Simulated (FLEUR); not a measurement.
# NbW (Cmmm) in FLEUR: notebook

The runs below take NbW through single point, with PBEsol.

All numbers are computed with FLEUR MaX-R8.1 (later development tree); they aren't measurements. Logs are shortened: lines on timing, memory, paths and dates and some standing lists are left out, and cuts for length are marked.

### Step 1. Starting point

Symmetry: Cmmm, No. 65, orthorhombic system. Conventional cell: a = 3.123 Å, b = 4.390 Å, c = 4.440 Å, α = 90.00°, β = 90.00°, γ = 90.00°. Around W (site symmetry mmm) lie 4 W at 2.69 Å and 4 Nb at 2.71 Å. Nb (site symmetry mmm) is surrounded by 4 Nb at 2.69 Å and 4 W at 2.71 Å.

The cell comes from a database or a generator and needn't be the stable form of this composition.

### Step 2. Single point, PBEsol

inp.xml reads:

```xml
<?xml version="1.0" encoding="UTF-8" standalone="no"?>
<fleurInput fleurInputVersion="0.39">
   <comment>
      NbW                                                                                                 
   </comment>
   <calculationSetup>
      <cutoffs Kmax="4.38" Gmax="13.6" GmaxXC="13.6" numbands="0"/>
      <scfLoop itmax="60" minDistance="0.00001" maxIterBroyd="15" imix="Anderson" alpha="0.05" precondParam="0.0" spinf="2.0" sdNocoIR="T"/>
      <coreElectrons ctail="T" frcor="F" kcrel="0" coretail_lmax="0"/>
      <xcFunctional name="PBEs" relativisticCorrections="F"/>
      <magnetism jspins="1"/>
      <soc l_soc="F" theta="0.0" phi="0.0" spav="F"/>
      <expertModes spex="0" secvar="F"/>
      <geometryOptimization l_f="F" forcealpha="1.0" forcemix="BFGS" epsdisp="0.00001" epsforce="0.00001"/>
      <ldaU l_linMix="F" mixParam="0.05" spinf="1.0"/>
   </calculationSetup>
   <cell>
      <bzIntegration valenceElectrons="41.0" mode="hist" fermiSmearingEnergy="0.00183747">
         <kPointListSelection listName="default-1"/>
         <!-- k-points included here -->
         <xi:include xmlns:xi="http://www.w3.org/2001/XInclude" href="kpts.xml"> </xi:include>
      </bzIntegration>
      <!-- symmetry operations included here -->
      <xi:include xmlns:xi="http://www.w3.org/2001/XInclude" href="sym.xml"> </xi:include>
      <bulkLattice scale="1.0">
         <bravaisMatrix>
            <row-1>    2.9510166707933934    -4.1482561074846540     0.0000000000000000</row-1>
            <row-2>    2.9510166707933934     4.1482561074846540     0.0000000000000000</row-2>
            <row-3>    0.0000000000000000     0.0000000000000000     8.3900018586652347</row-3>
         </bravaisMatrix>
      </bulkLattice>
   </cell>
   <atomSpecies>
      <species name="Tungsten (W)" element="W" atomicNumber="74">
         <mtSphere radius="2.24" gridPoints="781" logIncrement="0.017"/>
         <atomicCutoffs lmax="9" lnonsphr="9"/>
         <electronConfig flipSpins="F">
            <coreConfig>(1s1/2) (2s1/2) (2p1/2) (2p3/2) (3s1/2) (3p1/2) (3p3/2) (4s1/2) (3d3/2) (3d5/2) (4p1/2) (4p3/2) (4d3/2) (4d5/2)</coreConfig>
            <valenceConfig>(5s1/2) (5p1/2) (5p3/2) (6s1/2) (4f5/2) (4f7/2) (5d3/2) (5d5/2)</valenceConfig>
            <stateOccupation state="(5d3/2)" spinUp="0.800000" spinDown="0.800000"/>
            <stateOccupation state="(5d5/2)" spinUp="1.200000" spinDown="1.200000"/>
         </electronConfig>
         <energyParameters s="6" p="6" d="5" f="4"/>
         <lo type="SCLO" l="0" n="5" eDeriv="0"/>
         <lo type="SCLO" l="1" n="5" eDeriv="0"/>
         <lo type="SCLO" l="2" n="5" eDeriv="2"/>
         <lo type="SCLO" l="3" n="4" eDeriv="2"/>
      </species>
      <species name="Niobium (Nb)" element="Nb" atomicNumber="41">
         <mtSphere radius="2.24" gridPoints="781" logIncrement="0.016"/>
         <atomicCutoffs lmax="9" lnonsphr="9"/>
         <electronConfig flipSpins="F">
            <coreConfig>(1s1/2) (2s1/2) (2p1/2) (2p3/2) (3s1/2) (3p1/2) (3p3/2) (3d3/2) (3d5/2)</coreConfig>
            <valenceConfig>(4s1/2) (4p1/2) (4p3/2) (5s1/2) (4d3/2) (4d5/2)</valenceConfig>
            <stateOccupation state="(5s1/2)" spinUp="0.500000" spinDown="0.500000"/>
            <stateOccupation state="(4d3/2)" spinUp="0.800000" spinDown="0.800000"/>
            <stateOccupation state="(4d5/2)" spinUp="1.200000" spinDown="1.200000"/>
         </electronConfig>
         <energyParameters s="5" p="5" d="4" f="4"/>
         <lo type="SCLO" l="0" n="4" eDeriv="0"/>
         <lo type="SCLO" l="1" n="4" eDeriv="0"/>
         <lo type="SCLO" l="1" n="4" eDeriv="1"/>
         <lo type="SCLO" l="2" n="4" eDeriv="2"/>
         <lo type="SCLO" l="3" n="4" eDeriv="2"/>
      </species>
   </atomSpecies>
   <atomGroups>
      <atomGroup species="Tungsten (W)">
         <relPos label="                   1">1.000/2.000 1.000/2.000 1.000/2.000</relPos>
         <force calculate="T" relaxXYZ="TTT"/>
      </atomGroup>
      <atomGroup species="Niobium (Nb)">
         <relPos label="                   2">.0000000000 .0000000000 .0000000000</relPos>
         <force calculate="T" relaxXYZ="TTT"/>
      </atomGroup>
   </atomGroups>
   <output dos="F" band="F" slice="F">
      <checks vchk="F" cdinf="F"/>
      <bandDOS minEnergy="-.5*Htr" maxEnergy="0.5*Htr" sigma="0.015" storeEVData="T"/>
      <vacuumDOS vacdos="F" integ="F" star="F" nstars="0" locx1="0.0" locy1="0.0" locx2="0.0" locy2="0.0" nstm="0" tworkf="0.0"/>
      <unfoldingBand unfoldBand="F" supercellX="1" supercellY="1" supercellZ="1"/>
      <plotting iplot="0" polar="F">
         <plot TwoD="T" vec1="  1.0  0.0  0.0" vec2="  0.0  1.0  0.0" vec3="  0.0  0.0  1.0" zero="  0.0  0.0  0.0" file="plot"/>
      </plotting>
      <chargeDensitySlicing numkpt="0" minEigenval="0.0" maxEigenval="0.0" nnne="0" pallst="F"/>
      <specialOutput eonly="F"/>
      <moessbauerParams electricFieldGradient="T" isomerShift="T" coreHyperfine="T" valenceHyperfine="T"/>
      <magneticCircularDichroism mcd="F" energyLo="-10.0" energyUp="0.0"/>
   </output>
  <!-- We include the file relax.xml here to enable relaxations (see documentation) -->
  <xi:include xmlns:xi="http://www.w3.org/2001/XInclude" href="relax.xml"> <xi:fallback/> </xi:include>
</fleurInput>
```

crystal.txt reads:

```
NbW
&input cartesian=F /
1.5616107712  -2.1951625971  0.0000000000
1.5616107712  2.1951625971  0.0000000000
0.0000000000  0.0000000000  4.4397977831
1.8897261246
1.0 1.0 1.0

2
74 0.5000000000  0.5000000000  0.5000000000
41 0.0000000000  0.0000000000  0.0000000000

&kpt div1=10 div2=10 div3=6 gamma=T /
```

Potentials or basis: all-electron, FLAPW.

Started as:

```sh
inpgen -f crystal.txt -profile fastHighL
# inp.xml edited to the form shown
fleur_MPI
```

Standard output:

```text
Welcome to FLEUR        (www.flapw.de)
      MaX-Release 8.1          (www.max-centre.eu)

 ========== k-point set info ==========
 Selected k-point list: default-1
 k-point list type: mesh
 10 x 10 x 6
 Number of k points: 124

 ------------Calculation Setup---------------------------
 Number of MPI-tasks      :            1
 Number of PE/node        :            1
 Number of OMP-threads    :            1
 Most efficient MPI parallelization for:
           1           2           4          31          62         124
 Additional eigenvalue parallelization possible
 Number of basis functions:          374
 Approximate size of matrices (H+S) per k-point:         0.002 GB
 --------------------------------------------------------
 Iteration:     1   Distance:      15.48296000 me/bohr^3
 Iteration:     2   Distance:      13.61430518 me/bohr^3
 Iteration:     3   Distance:       9.50186096 me/bohr^3
 Iteration:     4   Distance:       5.01768493 me/bohr^3
 Iteration:     5   Distance:       4.21005913 me/bohr^3
 Iteration:     6   Distance:       1.36892927 me/bohr^3
 Iteration:     7   Distance:       1.87180444 me/bohr^3
 Iteration:     8   Distance:       0.26747174 me/bohr^3
 Iteration:     9   Distance:       0.24835418 me/bohr^3
 Iteration:    10   Distance:       0.03773635 me/bohr^3
 Iteration:    11   Distance:       0.04394580 me/bohr^3
 Iteration:    12   Distance:       0.00475830 me/bohr^3
 Iteration:    13   Distance:       0.00318018 me/bohr^3
 Iteration:    14   Distance:       0.00092822 me/bohr^3
 Iteration:    15   Distance:       0.00013719 me/bohr^3
 Iteration:    16   Distance:       0.00012424 me/bohr^3
 Iteration:    17   Distance:       0.00009477 me/bohr^3
 Iteration:    18   Distance:       0.00003262 me/bohr^3
 Iteration:    19   Distance:       0.00000741 me/bohr^3

 ********************************************************************
 Run finished successfully
 Stop message:
   all done
 ********************************************************************
```

Run time: 2.2 min. Hardware: 1 thread of Intel Xeon Platinum 8259CL at 2.50GHz (Skylake/Cascade Lake), shared host; peak memory 0.08 GiB.

What came out:

| Quantity | Value |
| --- | --- |
| Free energy | -543677.7354 eV |
| Band gap on the k mesh | none (metal or under the smearing width) |
| Valence electrons inside the program's atomic spheres | W 25.19; Nb 10.44 (radii W 2.24, Nb 2.24 bohr) |

Levels at points of the mesh, in eV from the Fermi level:
```csv
k point,band 18,band 19,band 20,band 21,band 22,band 23,band 24,band 25
"(0.00, 0.00, 0.00)",-2.84,-0.27,-0.23,-0.16,2.28,3.09,3.22,3.75
"(0.00, 0.00, 0.50)",-2.14,-1.29,-1.06,-0.60,2.37,2.44,3.07,3.19
"(0.00, 0.50, 0.00)",-2.49,-2.20,-1.00,-0.95,2.62,3.36,3.91,4.82
"(0.00, 0.50, 0.50)",-2.94,-2.51,1.89,2.81,3.30,3.31,4.23,4.57
"(0.50, 0.50, 0.00)",-5.08,-2.73,2.38,3.31,4.24,6.35,6.48,6.51
"(0.50, 0.50, 0.50)",-2.91,-2.67,0.03,0.62,0.82,1.88,6.76,7.37
```

Core levels (eV from the Fermi level):
| atom | levels |
| --- | --- |
| 1 W | 1s1/2 -69369.1, 2s1/2 -11960.5, 2p1/2 -11437.2, 2p3/2 -10085.1, 3s1/2 -2749.8, 3p1/2 -2516.9, 3p3/2 -2224.6, 4s1/2 -562.4, 3d3/2 -1832.5, 3d5/2 -1768.9, 4p1/2 -465.8, 4p3/2 -398.0, 4d3/2 -239.5, 4d5/2 -227.0 |
| 2 Nb | 1s1/2 -18783.1, 2s1/2 -2623.1, 2p1/2 -2407.3, 2p3/2 -2311.6, 3s1/2 -433.6, 3p1/2 -352.3, 3p3/2 -336.8, 3d3/2 -193.3, 3d5/2 -190.4 |

The run has no spin-orbit coupling, so splittings on W are missing.

### Step 3. Single point, PBEsol

This run uses another cell than the first one, of 14.37 Å³/atom, 0.944 times its volume.

Changes to inp.xml since step 2:

```diff
@@ -26,5 +26,5 @@
          <bravaisMatrix>
-            <row-1>    2.9510166707933934    -4.1482561074846540     0.0000000000000000</row-1>
-            <row-2>    2.9510166707933934     4.1482561074846540     0.0000000000000000</row-2>
-            <row-3>    0.0000000000000000     0.0000000000000000     8.3900018586652347</row-3>
+            <row-1>    2.8953237645374577    -4.0699683631414283     0.0000000000000000</row-1>
+            <row-2>    2.8953237645374577     4.0699683631414283     0.0000000000000000</row-2>
+            <row-3>    0.0000000000000000     0.0000000000000000     8.2316619916556988</row-3>
          </bravaisMatrix>
@@ -34,3 +34,3 @@
       <species name="Tungsten (W)" element="W" atomicNumber="74">
-         <mtSphere radius="2.24" gridPoints="781" logIncrement="0.017"/>
+         <mtSphere radius="2.24" gridPoints="763" logIncrement="0.017"/>
          <atomicCutoffs lmax="9" lnonsphr="9"/>
@@ -49,3 +49,3 @@
       <species name="Niobium (Nb)" element="Nb" atomicNumber="41">
-         <mtSphere radius="2.24" gridPoints="781" logIncrement="0.016"/>
+         <mtSphere radius="2.24" gridPoints="763" logIncrement="0.017"/>
          <atomicCutoffs lmax="9" lnonsphr="9"/>
```

crystal.txt reads:

```
NbW
&input cartesian=F /
1.5321393544  -2.1537345069  0.0000000000
1.5321393544  2.1537345069  0.0000000000
0.0000000000  0.0000000000  4.3560079339
1.8897261246
1.0 1.0 1.0

2
74 0.5000000000  0.5000000000  0.5000000000
41 0.0000000000  0.0000000000  0.0000000000

&kpt div1=10 div2=10 div3=6 gamma=T /
```

Potentials or basis: all-electron, FLAPW.

Started as:

```sh
inpgen -f crystal.txt -profile fastHighL
# inp.xml edited to the form shown
fleur_MPI
```

Run time: 2 min. Hardware: 1 thread of Intel Xeon Platinum 8259CL at 2.50GHz (Skylake/Cascade Lake), shared host; peak memory 0.08 GiB.

The run converged. Its results:

```
Free energy                                           : -543677.3928 eV
Band gap on the k mesh                                : none (metal or under the smearing width)
Valence electrons inside the program's atomic spheres : W 25.29; Nb 10.54 (radii W 2.24, Nb 2.24 bohr)
```

Levels at points of the mesh, in eV from the Fermi level:
```tsv
k point	band 19	band 20	band 21	band 22	band 23	band 24
(0.00, 0.00, 0.00)	-0.40	-0.36	-0.28	2.59	3.22	3.33
(0.00, 0.00, 0.50)	-1.51	-1.16	-0.70	2.46	2.51	3.18
(0.00, 0.50, 0.00)	-2.43	-1.01	-0.98	2.71	3.46	4.15
(0.00, 0.50, 0.50)	-2.81	2.17	3.16	3.46	3.49	4.45
(0.50, 0.50, 0.00)	-3.04	2.68	3.46	4.46	6.74	6.88
(0.50, 0.50, 0.50)	-2.93	-0.05	0.54	0.81	1.91	7.23
```

Core levels (eV from the Fermi level):
| atom | levels |
| --- | --- |
| 1 W | 1s1/2 -69369.0, 2s1/2 -11960.3, 2p1/2 -11437.1, 2p3/2 -10085.0, 3s1/2 -2749.7, 3p1/2 -2516.8, 3p3/2 -2224.5, 4s1/2 -562.3, 3d3/2 -1832.4, 3d5/2 -1768.8, 4p1/2 -465.8, 4p3/2 -397.9, 4d3/2 -239.4, 4d5/2 -226.9 |
| 2 Nb | 1s1/2 -18782.9, 2s1/2 -2622.9, 2p1/2 -2407.1, 2p3/2 -2311.4, 3s1/2 -433.4, 3p1/2 -352.2, 3p3/2 -336.7, 3d3/2 -193.2, 3d5/2 -190.3 |

The run has no spin-orbit coupling, so splittings on W are missing.

### Step 4. Single point, PBEsol

This run uses another cell than the first one, of 13.53 Å³/atom, 0.889 times its volume.

Changes to inp.xml since step 3:

```diff
@@ -26,5 +26,5 @@
          <bravaisMatrix>
-            <row-1>    2.8953237645374577    -4.0699683631414283     0.0000000000000000</row-1>
-            <row-2>    2.8953237645374577     4.0699683631414283     0.0000000000000000</row-2>
-            <row-3>    0.0000000000000000     0.0000000000000000     8.2316619916556988</row-3>
+            <row-1>    2.8374016836767222    -3.9885470590646928     0.0000000000000000</row-1>
+            <row-2>    2.8374016836767222     3.9885470590646928     0.0000000000000000</row-2>
+            <row-3>    0.0000000000000000     0.0000000000000000     8.0669843836572230</row-3>
          </bravaisMatrix>
@@ -34,3 +34,3 @@
       <species name="Tungsten (W)" element="W" atomicNumber="74">
-         <mtSphere radius="2.24" gridPoints="763" logIncrement="0.017"/>
+         <mtSphere radius="2.24" gridPoints="751" logIncrement="0.018"/>
          <atomicCutoffs lmax="9" lnonsphr="9"/>
@@ -49,3 +49,3 @@
       <species name="Niobium (Nb)" element="Nb" atomicNumber="41">
-         <mtSphere radius="2.24" gridPoints="763" logIncrement="0.017"/>
+         <mtSphere radius="2.24" gridPoints="751" logIncrement="0.017"/>
          <atomicCutoffs lmax="9" lnonsphr="9"/>
```

crystal.txt reads:

```
NbW
&input cartesian=F /
1.5014883092  -2.1106482083  0.0000000000
1.5014883092  2.1106482083  0.0000000000
0.0000000000  0.0000000000  4.2688642966
1.8897261246
1.0 1.0 1.0

2
74 0.5000000000  0.5000000000  0.5000000000
41 0.0000000000  0.0000000000  0.0000000000

&kpt div1=10 div2=10 div3=6 gamma=T /
```

Potentials or basis: all-electron, FLAPW.

Started as:

```sh
inpgen -f crystal.txt -profile fastHighL
# inp.xml edited to the form shown
fleur_MPI
```

Standard output:

```text
Welcome to FLEUR        (www.flapw.de)
      MaX-Release 8.1          (www.max-centre.eu)

 ========== k-point set info ==========
 Selected k-point list: default-1
 k-point list type: mesh
 10 x 10 x 6
 Number of k points: 124

 ------------Calculation Setup---------------------------
 Number of MPI-tasks      :            1
 Number of PE/node        :            1
 Number of OMP-threads    :            1
 Most efficient MPI parallelization for:
           1           2           4          31          62         124
 Additional eigenvalue parallelization possible
 Number of basis functions:          339
 Approximate size of matrices (H+S) per k-point:         0.002 GB
 --------------------------------------------------------
 Iteration:     1   Distance:      14.96903915 me/bohr^3
 Iteration:     2   Distance:      13.08126970 me/bohr^3
 Iteration:     3   Distance:       8.40826606 me/bohr^3
 Iteration:     4   Distance:       5.18981598 me/bohr^3
 Iteration:     5   Distance:       4.33235688 me/bohr^3
 Iteration:     6   Distance:       1.17612071 me/bohr^3
 Iteration:     7   Distance:       1.64692040 me/bohr^3
 Iteration:     8   Distance:       0.24242976 me/bohr^3
 Iteration:     9   Distance:       0.23044949 me/bohr^3
 Iteration:    10   Distance:       0.02918879 me/bohr^3
 Iteration:    11   Distance:       0.01923968 me/bohr^3
 Iteration:    12   Distance:       0.00363491 me/bohr^3
 Iteration:    13   Distance:       0.00084176 me/bohr^3
 Iteration:    14   Distance:       0.00071489 me/bohr^3
 Iteration:    15   Distance:       0.00009531 me/bohr^3
 Iteration:    16   Distance:       0.00007991 me/bohr^3
 Iteration:    17   Distance:       0.00005298 me/bohr^3
 Iteration:    18   Distance:       0.00001066 me/bohr^3
 Iteration:    19   Distance:       0.00000349 me/bohr^3

 ********************************************************************
 Run finished successfully
 Stop message:
   all done
 ********************************************************************
```

Run time: 1.8 min. Hardware: 1 thread of Intel Xeon Platinum 8259CL at 2.50GHz (Skylake/Cascade Lake), shared host; peak memory 0.08 GiB.

Results:

| Item | Value |
| --- | --- |
| Free energy | -543676.7958 eV |
| Band gap on the k mesh | none (metal or under the smearing width) |
| Valence electrons inside the program's atomic spheres | W 25.42; Nb 10.66 (radii W 2.24, Nb 2.24 bohr) |

Core levels (eV from the Fermi level):
```csv
atom,levels
1 W,"1s1/2 -69368.9, 2s1/2 -11960.2, 2p1/2 -11437.0, 2p3/2 -10084.9, 3s1/2 -2749.6, 3p1/2 -2516.7, 3p3/2 -2224.4, 4s1/2 -562.2, 3d3/2 -1832.3, 3d5/2 -1768.7, 4p1/2 -465.7, 4p3/2 -397.8, 4d3/2 -239.3, 4d5/2 -226.8"
2 Nb,"1s1/2 -18782.8, 2s1/2 -2622.7, 2p1/2 -2406.9, 2p3/2 -2311.2, 3s1/2 -433.3, 3p1/2 -352.0, 3p3/2 -336.5, 3d3/2 -193.0, 3d5/2 -190.1"
```

Spin-orbit coupling is left out, which matters for the levels of W.

### Step 5. Overview

```tsv
cell	gap on the mesh (eV)
Cmmm, 15.22 Å³/atom	none
Cmmm, 14.37 Å³/atom	none
Cmmm, 13.53 Å³/atom	none
```

Alike in all rows: task single point; level PBEsol; potentials or basis all-electron, FLAPW; no spin polarisation; k mesh 10 × 10 × 6; smearing fermi-dirac 0.05 eV; kmax 4.38 1/bohr.

Every run on the cell as given and a fine mesh finds a metal.

Compare energies only between runs with the same functional and basis.
